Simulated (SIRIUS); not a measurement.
# Cu (Fm-3m) in SIRIUS: a series of runs, part 2 of 2

SIRIUS 7.12.0. Earlier steps stand in the parts before.

## (4) Equation of state, BLYP, 11.57 Å³/atom (volume scaled by 0.98)

The input, sirius.json:

```json
{
  "control": {
    "processing_unit": "cpu",
    "std_evp_solver_name": "lapack",
    "gen_evp_solver_name": "lapack",
    "verbosity": 2,
    "print_forces": false,
    "ortho_rf": true,
    "use_second_variation": true,
    "rmt_max": 3.0,
    "num_bands_to_print": 18,
    "save_wf": true
  },
  "parameters": {
    "electronic_structure_method": "full_potential_lapwlo",
    "xc_functionals": ["XC_GGA_X_B88", "XC_GGA_C_LYP"],
    "core_relativity": "dirac",
    "valence_relativity": "iora",
    "num_fv_states": 18,
    "smearing": "fermi_dirac",
    "smearing_width": 0.0018374661,
    "pw_cutoff": 20,
    "gk_cutoff": 3.78,
    "lmax_apw": 10,
    "lmax_rho": 8,
    "lmax_pot": 8,
    "num_mag_dims": 0,
    "auto_rmt": 0,
    "ngridk": [13, 13, 13],
    "shiftk": [0, 0, 0],
    "num_dft_iter": 80,
    "energy_tol": 1e-07,
    "density_tol": 1e-05,
    "use_symmetry": true
  },
  "settings": {"tol_ne": 1e-10},
  "iterative_solver": {"type": "exact"},
  "mixer": {"type": "anderson", "beta": 0.5, "max_history": 8},
  "unit_cell": {
    "lattice_vectors": [[0.0, 3.3927552529, 3.3927552529], [3.3927552529, 0.0, 3.3927552529], [3.3927552529, 3.3927552529, 0.0]],
    "atom_types": ["Cu"],
    "atom_files": {"Cu": "Cu.json"},
    "atoms": {"Cu": [[0.0, 0.0, 0.0]]}
  }
}
```

The input, Cu.json:

```json
{
  "name": "copper",
  "symbol": "Cu",
  "number": 29,
  "mass": 63.546,
  "rmin": 1e-06,
  "rmt": 2.33,
  "nrmt": 800,
  "rinf": 15.61,
  "core": "1s2s2p",
  "valence": [
    {"basis": [{"enu": 0.03, "dme": 0, "n": 0, "auto": 0}, {"enu": 0.03, "dme": 1, "n": 0, "auto": 0}]},
    {"l": 0, "n": 1, "basis": [{"enu": 0.13, "dme": 0, "n": 0, "auto": 0}]},
    {"l": 1, "n": 2, "basis": [{"enu": 0.13, "dme": 0, "n": 0, "auto": 0}]},
    {"l": 2, "n": 3, "basis": [{"enu": 0.13, "dme": 0, "n": 0, "auto": 0}]},
    {"l": 3, "n": 4, "basis": [{"enu": 0.13, "dme": 0, "n": 0, "auto": 0}]}
  ],
  "lo": [
    {"l": 0, "basis": [{"enu": 0.13, "dme": 0, "n": 0, "auto": 0}, {"enu": 0.13, "dme": 1, "n": 0, "auto": 0}]},
    {
      "l": 0,
      "basis": [{"enu": -3.8759, "dme": 0, "n": 3, "auto": 1}, {"enu": -3.8759, "dme": 1, "n": 3, "auto": 1}]
    },
    {
      "l": 0,
      "basis": [{"enu": -3.8759, "dme": 1, "n": 3, "auto": 1}, {"enu": 0.13, "dme": 0, "n": 0, "auto": 0}]
    },
    {"l": 0, "basis": [{"enu": 0.13, "dme": 0, "n": 0, "auto": 0}, {"enu": 3.0772, "dme": 0, "n": 0, "auto": 0}]},
    {"l": 1, "basis": [{"enu": 0.13, "dme": 0, "n": 0, "auto": 0}, {"enu": 0.13, "dme": 1, "n": 0, "auto": 0}]},
    {
      "l": 1,
      "basis": [{"enu": -2.3353, "dme": 0, "n": 3, "auto": 1}, {"enu": -2.3353, "dme": 1, "n": 3, "auto": 1}]
    },
    {
      "l": 1,
      "basis": [{"enu": -2.3353, "dme": 1, "n": 3, "auto": 1}, {"enu": 0.13, "dme": 0, "n": 0, "auto": 0}]
    },
    {"l": 1, "basis": [{"enu": 0.13, "dme": 0, "n": 0, "auto": 0}, {"enu": 3.5193, "dme": 0, "n": 0, "auto": 0}]},
    {"l": 2, "basis": [{"enu": 0.13, "dme": 0, "n": 0, "auto": 0}, {"enu": 0.13, "dme": 1, "n": 0, "auto": 0}]},
    {"l": 2, "basis": [{"enu": 0.13, "dme": 1, "n": 0, "auto": 0}, {"enu": 0.13, "dme": 2, "n": 0, "auto": 0}]},
    {"l": 2, "basis": [{"enu": 0.13, "dme": 0, "n": 0, "auto": 0}, {"enu": 3.0035, "dme": 0, "n": 0, "auto": 0}]},
    {"l": 3, "basis": [{"enu": 0.13, "dme": 0, "n": 0, "auto": 0}, {"enu": 0.13, "dme": 1, "n": 0, "auto": 0}]},
    {"l": 3, "basis": [{"enu": 0.13, "dme": 0, "n": 0, "auto": 0}, {"enu": 3.3351, "dme": 0, "n": 0, "auto": 0}]}
  ],
  "free_atom": [... radial grid and density of the free atom, the start of the SCF ...]
}
```

The input, sirius_start.json:

```json
{
  "control": {
    "processing_unit": "cpu",
    "std_evp_solver_name": "lapack",
    "gen_evp_solver_name": "lapack",
    "verbosity": 1,
    "print_forces": false,
    "ortho_rf": true,
    "use_second_variation": true,
    "rmt_max": 3.0,
    "num_bands_to_print": 18,
    "save_wf": false
  },
  "parameters": {
    "electronic_structure_method": "full_potential_lapwlo",
    "xc_functionals": ["XC_LDA_X", "XC_LDA_C_PW"],
    "core_relativity": "dirac",
    "valence_relativity": "iora",
    "num_fv_states": 18,
    "smearing": "fermi_dirac",
    "smearing_width": 0.0055123983,
    "pw_cutoff": 20,
    "gk_cutoff": 3.02,
    "lmax_apw": 10,
    "lmax_rho": 8,
    "lmax_pot": 8,
    "num_mag_dims": 0,
    "auto_rmt": 0,
    "ngridk": [5, 5, 5],
    "shiftk": [0, 0, 0],
    "num_dft_iter": 30,
    "energy_tol": 0.01,
    "density_tol": 0.05,
    "use_symmetry": true
  },
  "settings": {"tol_ne": 1e-10},
  "iterative_solver": {"type": "exact"},
  "mixer": {"type": "anderson", "beta": 0.5, "max_history": 8},
  "unit_cell": {
    "lattice_vectors": [[0.0, 3.3927552529, 3.3927552529], [3.3927552529, 0.0, 3.3927552529], [3.3927552529, 3.3927552529, 0.0]],
    "atom_types": ["Cu"],
    "atom_files": {"Cu": "Cu.json"},
    "atoms": {"Cu": [[0.0, 0.0, 0.0]]}
  }
}
```

Command:

```sh
$ OMP_NUM_THREADS=1 sirius.scf --input=sirius_start.json --output=start.json
$ OMP_NUM_THREADS=1 sirius.scf --input=sirius.json --output=output.json --task=1
```

Results (log left out):

```yaml
Free_energy: -45044.7136 eV
Band_gap_on_the_k_mesh: none (metal or under the smearing width)
All_electrons_inside_the_program's_atomic_spheres: Cu 28.20 (radii Cu 2.33 bohr)
```

## (5) Equation of state, BLYP, 11.81 Å³/atom

sirius.json, as its differences from that of step 4:

```diff
@@ -39,3 +39,3 @@
   "unit_cell": {
-    "lattice_vectors": [[0.0, 3.3927552529, 3.3927552529], [3.3927552529, 0.0, 3.3927552529], [3.3927552529, 3.3927552529, 0.0]],
+    "lattice_vectors": [[0.0, 3.4156799703, 3.4156799703], [3.4156799703, 0.0, 3.4156799703], [3.4156799703, 3.4156799703, 0.0]],
     "atom_types": ["Cu"],
```

The input, Cu.json:

```json
{
  "name": "copper",
  "symbol": "Cu",
  "number": 29,
  "mass": 63.546,
  "rmin": 1e-06,
  "rmt": 2.33,
  "nrmt": 800,
  "rinf": 15.61,
  "core": "1s2s2p",
  "valence": [
    {"basis": [{"enu": 0.02, "dme": 0, "n": 0, "auto": 0}, {"enu": 0.02, "dme": 1, "n": 0, "auto": 0}]},
    {"l": 0, "n": 1, "basis": [{"enu": 0.12, "dme": 0, "n": 0, "auto": 0}]},
    {"l": 1, "n": 2, "basis": [{"enu": 0.12, "dme": 0, "n": 0, "auto": 0}]},
    {"l": 2, "n": 3, "basis": [{"enu": 0.12, "dme": 0, "n": 0, "auto": 0}]},
    {"l": 3, "n": 4, "basis": [{"enu": 0.12, "dme": 0, "n": 0, "auto": 0}]}
  ],
  "lo": [
    {"l": 0, "basis": [{"enu": 0.12, "dme": 0, "n": 0, "auto": 0}, {"enu": 0.12, "dme": 1, "n": 0, "auto": 0}]},
    {
      "l": 0,
      "basis": [{"enu": -3.8859, "dme": 0, "n": 3, "auto": 1}, {"enu": -3.8859, "dme": 1, "n": 3, "auto": 1}]
    },
    {
      "l": 0,
      "basis": [{"enu": -3.8859, "dme": 1, "n": 3, "auto": 1}, {"enu": 0.12, "dme": 0, "n": 0, "auto": 0}]
    },
    {"l": 0, "basis": [{"enu": 0.12, "dme": 0, "n": 0, "auto": 0}, {"enu": 3.0672, "dme": 0, "n": 0, "auto": 0}]},
    {"l": 1, "basis": [{"enu": 0.12, "dme": 0, "n": 0, "auto": 0}, {"enu": 0.12, "dme": 1, "n": 0, "auto": 0}]},
    {
      "l": 1,
      "basis": [{"enu": -2.3453, "dme": 0, "n": 3, "auto": 1}, {"enu": -2.3453, "dme": 1, "n": 3, "auto": 1}]
    },
    {
      "l": 1,
      "basis": [{"enu": -2.3453, "dme": 1, "n": 3, "auto": 1}, {"enu": 0.12, "dme": 0, "n": 0, "auto": 0}]
    },
    {"l": 1, "basis": [{"enu": 0.12, "dme": 0, "n": 0, "auto": 0}, {"enu": 3.5093, "dme": 0, "n": 0, "auto": 0}]},
    {"l": 2, "basis": [{"enu": 0.12, "dme": 0, "n": 0, "auto": 0}, {"enu": 0.12, "dme": 1, "n": 0, "auto": 0}]},
    {"l": 2, "basis": [{"enu": 0.12, "dme": 1, "n": 0, "auto": 0}, {"enu": 0.12, "dme": 2, "n": 0, "auto": 0}]},
    {"l": 2, "basis": [{"enu": 0.12, "dme": 0, "n": 0, "auto": 0}, {"enu": 2.9935, "dme": 0, "n": 0, "auto": 0}]},
    {"l": 3, "basis": [{"enu": 0.12, "dme": 0, "n": 0, "auto": 0}, {"enu": 0.12, "dme": 1, "n": 0, "auto": 0}]},
    {"l": 3, "basis": [{"enu": 0.12, "dme": 0, "n": 0, "auto": 0}, {"enu": 3.3251, "dme": 0, "n": 0, "auto": 0}]}
  ],
  "free_atom": [... radial grid and density of the free atom, the start of the SCF ...]
}
```

sirius_start.json, as its differences from that of step 4:

```diff
@@ -39,3 +39,3 @@
   "unit_cell": {
-    "lattice_vectors": [[0.0, 3.3927552529, 3.3927552529], [3.3927552529, 0.0, 3.3927552529], [3.3927552529, 3.3927552529, 0.0]],
+    "lattice_vectors": [[0.0, 3.4156799703, 3.4156799703], [3.4156799703, 0.0, 3.4156799703], [3.4156799703, 3.4156799703, 0.0]],
     "atom_types": ["Cu"],
```

Command:

```sh
$ OMP_NUM_THREADS=1 sirius.scf --input=sirius_start.json --output=start.json
$ OMP_NUM_THREADS=1 sirius.scf --input=sirius.json --output=output.json --task=1
```

It converged, with:

```yaml
Free_energy: -45044.7303 eV
Band_gap_on_the_k_mesh: none (metal or under the smearing width)
All_electrons_inside_the_program's_atomic_spheres: Cu 28.17 (radii Cu 2.33 bohr)
```

## (6) Equation of state, BLYP, 12.05 Å³/atom (volume scaled by 1.02)

sirius.json, as its differences from that of step 5:

```diff
@@ -39,3 +39,3 @@
   "unit_cell": {
-    "lattice_vectors": [[0.0, 3.4156799703, 3.4156799703], [3.4156799703, 0.0, 3.4156799703], [3.4156799703, 3.4156799703, 0.0]],
+    "lattice_vectors": [[0.0, 3.4383010266, 3.4383010266], [3.4383010266, 0.0, 3.4383010266], [3.4383010266, 3.4383010266, 0.0]],
     "atom_types": ["Cu"],
```

The input, Cu.json:

```json
{
  "name": "copper",
  "symbol": "Cu",
  "number": 29,
  "mass": 63.546,
  "rmin": 1e-06,
  "rmt": 2.33,
  "nrmt": 800,
  "rinf": 15.61,
  "core": "1s2s2p",
  "valence": [
    {"basis": [{"enu": 0.01, "dme": 0, "n": 0, "auto": 0}, {"enu": 0.01, "dme": 1, "n": 0, "auto": 0}]},
    {"l": 0, "n": 1, "basis": [{"enu": 0.11, "dme": 0, "n": 0, "auto": 0}]},
    {"l": 1, "n": 2, "basis": [{"enu": 0.11, "dme": 0, "n": 0, "auto": 0}]},
    {"l": 2, "n": 3, "basis": [{"enu": 0.11, "dme": 0, "n": 0, "auto": 0}]},
    {"l": 3, "n": 4, "basis": [{"enu": 0.11, "dme": 0, "n": 0, "auto": 0}]}
  ],
  "lo": [
    {"l": 0, "basis": [{"enu": 0.11, "dme": 0, "n": 0, "auto": 0}, {"enu": 0.11, "dme": 1, "n": 0, "auto": 0}]},
    {
      "l": 0,
      "basis": [{"enu": -3.8959, "dme": 0, "n": 3, "auto": 1}, {"enu": -3.8959, "dme": 1, "n": 3, "auto": 1}]
    },
    {
      "l": 0,
      "basis": [{"enu": -3.8959, "dme": 1, "n": 3, "auto": 1}, {"enu": 0.11, "dme": 0, "n": 0, "auto": 0}]
    },
    {"l": 0, "basis": [{"enu": 0.11, "dme": 0, "n": 0, "auto": 0}, {"enu": 3.0572, "dme": 0, "n": 0, "auto": 0}]},
    {"l": 1, "basis": [{"enu": 0.11, "dme": 0, "n": 0, "auto": 0}, {"enu": 0.11, "dme": 1, "n": 0, "auto": 0}]},
    {
      "l": 1,
      "basis": [{"enu": -2.3553, "dme": 0, "n": 3, "auto": 1}, {"enu": -2.3553, "dme": 1, "n": 3, "auto": 1}]
    },
    {
      "l": 1,
      "basis": [{"enu": -2.3553, "dme": 1, "n": 3, "auto": 1}, {"enu": 0.11, "dme": 0, "n": 0, "auto": 0}]
    },
    {"l": 1, "basis": [{"enu": 0.11, "dme": 0, "n": 0, "auto": 0}, {"enu": 3.4993, "dme": 0, "n": 0, "auto": 0}]},
    {"l": 2, "basis": [{"enu": 0.11, "dme": 0, "n": 0, "auto": 0}, {"enu": 0.11, "dme": 1, "n": 0, "auto": 0}]},
    {"l": 2, "basis": [{"enu": 0.11, "dme": 1, "n": 0, "auto": 0}, {"enu": 0.11, "dme": 2, "n": 0, "auto": 0}]},
    {"l": 2, "basis": [{"enu": 0.11, "dme": 0, "n": 0, "auto": 0}, {"enu": 2.9835, "dme": 0, "n": 0, "auto": 0}]},
    {"l": 3, "basis": [{"enu": 0.11, "dme": 0, "n": 0, "auto": 0}, {"enu": 0.11, "dme": 1, "n": 0, "auto": 0}]},
    {"l": 3, "basis": [{"enu": 0.11, "dme": 0, "n": 0, "auto": 0}, {"enu": 3.3151, "dme": 0, "n": 0, "auto": 0}]}
  ],
  "free_atom": [... radial grid and density of the free atom, the start of the SCF ...]
}
```

sirius_start.json, as its differences from that of step 5:

```diff
@@ -39,3 +39,3 @@
   "unit_cell": {
-    "lattice_vectors": [[0.0, 3.4156799703, 3.4156799703], [3.4156799703, 0.0, 3.4156799703], [3.4156799703, 3.4156799703, 0.0]],
+    "lattice_vectors": [[0.0, 3.4383010266, 3.4383010266], [3.4383010266, 0.0, 3.4383010266], [3.4383010266, 3.4383010266, 0.0]],
     "atom_types": ["Cu"],
```

Potentials or basis: all-electron FP-LAPW, apw+lo standard.

Command:

```sh
$ OMP_NUM_THREADS=1 sirius.scf --input=sirius_start.json --output=start.json
$ OMP_NUM_THREADS=1 sirius.scf --input=sirius.json --output=output.json --task=1
```

It converged, with:

- Free energy: -45044.7419 eV
- Band gap on the k mesh: none (metal or under the smearing width)
- All electrons inside the program's atomic spheres: Cu 28.15 (radii Cu 2.33 bohr)

## (7) Equation of state, BLYP, 12.28 Å³/atom (volume scaled by 1.04)

sirius.json, as its differences from that of step 6:

```diff
@@ -39,3 +39,3 @@
   "unit_cell": {
-    "lattice_vectors": [[0.0, 3.4383010266, 3.4383010266], [3.4383010266, 0.0, 3.4383010266], [3.4383010266, 3.4383010266, 0.0]],
+    "lattice_vectors": [[0.0, 3.4606282823, 3.4606282823], [3.4606282823, 0.0, 3.4606282823], [3.4606282823, 3.4606282823, 0.0]],
     "atom_types": ["Cu"],
```

Cu.json is that of step 6.

sirius_start.json, as its differences from that of step 6:

```diff
@@ -39,3 +39,3 @@
   "unit_cell": {
-    "lattice_vectors": [[0.0, 3.4383010266, 3.4383010266], [3.4383010266, 0.0, 3.4383010266], [3.4383010266, 3.4383010266, 0.0]],
+    "lattice_vectors": [[0.0, 3.4606282823, 3.4606282823], [3.4606282823, 0.0, 3.4606282823], [3.4606282823, 3.4606282823, 0.0]],
     "atom_types": ["Cu"],
```

Command:

```sh
$ OMP_NUM_THREADS=1 sirius.scf --input=sirius_start.json --output=start.json
$ OMP_NUM_THREADS=1 sirius.scf --input=sirius.json --output=output.json --task=1
```

It converged, with:

```
Free energy                                       : -45044.7492 eV
Band gap on the k mesh                            : none (metal or under the smearing width)
All electrons inside the program's atomic spheres : Cu 28.12 (radii Cu 2.33 bohr)
```

## (8) Equation of state, BLYP, 12.52 Å³/atom (volume scaled by 1.06)

sirius.json, as its differences from that of step 7:

```diff
@@ -39,3 +39,3 @@
   "unit_cell": {
-    "lattice_vectors": [[0.0, 3.4606282823, 3.4606282823], [3.4606282823, 0.0, 3.4606282823], [3.4606282823, 3.4606282823, 0.0]],
+    "lattice_vectors": [[0.0, 3.4826710949, 3.4826710949], [3.4826710949, 0.0, 3.4826710949], [3.4826710949, 3.4826710949, 0.0]],
     "atom_types": ["Cu"],
```

The input, Cu.json:

```json
{
  "name": "copper",
  "symbol": "Cu",
  "number": 29,
  "mass": 63.546,
  "rmin": 1e-06,
  "rmt": 2.33,
  "nrmt": 800,
  "rinf": 15.61,
  "core": "1s2s2p",
  "valence": [
    {"basis": [{"enu": 0.0, "dme": 0, "n": 0, "auto": 0}, {"enu": 0.0, "dme": 1, "n": 0, "auto": 0}]},
    {"l": 0, "n": 1, "basis": [{"enu": 0.1, "dme": 0, "n": 0, "auto": 0}]},
    {"l": 1, "n": 2, "basis": [{"enu": 0.1, "dme": 0, "n": 0, "auto": 0}]},
    {"l": 2, "n": 3, "basis": [{"enu": 0.1, "dme": 0, "n": 0, "auto": 0}]},
    {"l": 3, "n": 4, "basis": [{"enu": 0.1, "dme": 0, "n": 0, "auto": 0}]}
  ],
  "lo": [
    {"l": 0, "basis": [{"enu": 0.1, "dme": 0, "n": 0, "auto": 0}, {"enu": 0.1, "dme": 1, "n": 0, "auto": 0}]},
    {
      "l": 0,
      "basis": [{"enu": -3.9059, "dme": 0, "n": 3, "auto": 1}, {"enu": -3.9059, "dme": 1, "n": 3, "auto": 1}]
    },
    {"l": 0, "basis": [{"enu": -3.9059, "dme": 1, "n": 3, "auto": 1}, {"enu": 0.1, "dme": 0, "n": 0, "auto": 0}]},
    {"l": 0, "basis": [{"enu": 0.1, "dme": 0, "n": 0, "auto": 0}, {"enu": 3.0472, "dme": 0, "n": 0, "auto": 0}]},
    {"l": 1, "basis": [{"enu": 0.1, "dme": 0, "n": 0, "auto": 0}, {"enu": 0.1, "dme": 1, "n": 0, "auto": 0}]},
    {
      "l": 1,
      "basis": [{"enu": -2.3653, "dme": 0, "n": 3, "auto": 1}, {"enu": -2.3653, "dme": 1, "n": 3, "auto": 1}]
    },
    {"l": 1, "basis": [{"enu": -2.3653, "dme": 1, "n": 3, "auto": 1}, {"enu": 0.1, "dme": 0, "n": 0, "auto": 0}]},
    {"l": 1, "basis": [{"enu": 0.1, "dme": 0, "n": 0, "auto": 0}, {"enu": 3.4893, "dme": 0, "n": 0, "auto": 0}]},
    {"l": 2, "basis": [{"enu": 0.1, "dme": 0, "n": 0, "auto": 0}, {"enu": 0.1, "dme": 1, "n": 0, "auto": 0}]},
    {"l": 2, "basis": [{"enu": 0.1, "dme": 1, "n": 0, "auto": 0}, {"enu": 0.1, "dme": 2, "n": 0, "auto": 0}]},
    {"l": 2, "basis": [{"enu": 0.1, "dme": 0, "n": 0, "auto": 0}, {"enu": 2.9735, "dme": 0, "n": 0, "auto": 0}]},
    {"l": 3, "basis": [{"enu": 0.1, "dme": 0, "n": 0, "auto": 0}, {"enu": 0.1, "dme": 1, "n": 0, "auto": 0}]},
    {"l": 3, "basis": [{"enu": 0.1, "dme": 0, "n": 0, "auto": 0}, {"enu": 3.3051, "dme": 0, "n": 0, "auto": 0}]}
  ],
  "free_atom": [... radial grid and density of the free atom, the start of the SCF ...]
}
```

sirius_start.json, as its differences from that of step 7:

```diff
@@ -39,3 +39,3 @@
   "unit_cell": {
-    "lattice_vectors": [[0.0, 3.4606282823, 3.4606282823], [3.4606282823, 0.0, 3.4606282823], [3.4606282823, 3.4606282823, 0.0]],
+    "lattice_vectors": [[0.0, 3.4826710949, 3.4826710949], [3.4826710949, 0.0, 3.4826710949], [3.4826710949, 3.4826710949, 0.0]],
     "atom_types": ["Cu"],
```

Command:

```sh
$ OMP_NUM_THREADS=1 sirius.scf --input=sirius_start.json --output=start.json
$ OMP_NUM_THREADS=1 sirius.scf --input=sirius.json --output=output.json --task=1
```

The run converged. Its results:

```
Free energy                                       : -45044.7530 eV
Band gap on the k mesh                            : none (metal or under the smearing width)
All electrons inside the program's atomic spheres : Cu 28.10 (radii Cu 2.33 bohr)
```

## (9) Equation of state, BLYP

Potentials or basis: all-electron FP-LAPW, apw+lo standard.

No new run: the results of the series are fitted here.

Results:

| Item | Value |
| --- | --- |
| Equilibrium volume | 12.66 Å³/atom (rough: see the caveat) |
| Bulk modulus | 111 GPa (rough) |

Energy against volume, from the lowest point:
```tsv
volume (Å³/atom)	energy (meV/atom)
11.102	89.37
11.338	61.17
11.574	39.34
11.810	22.72
12.047	11.06
12.283	3.77
12.519	0.00
```

Caveat: the minimum lies near or beyond the end of the volumes run.
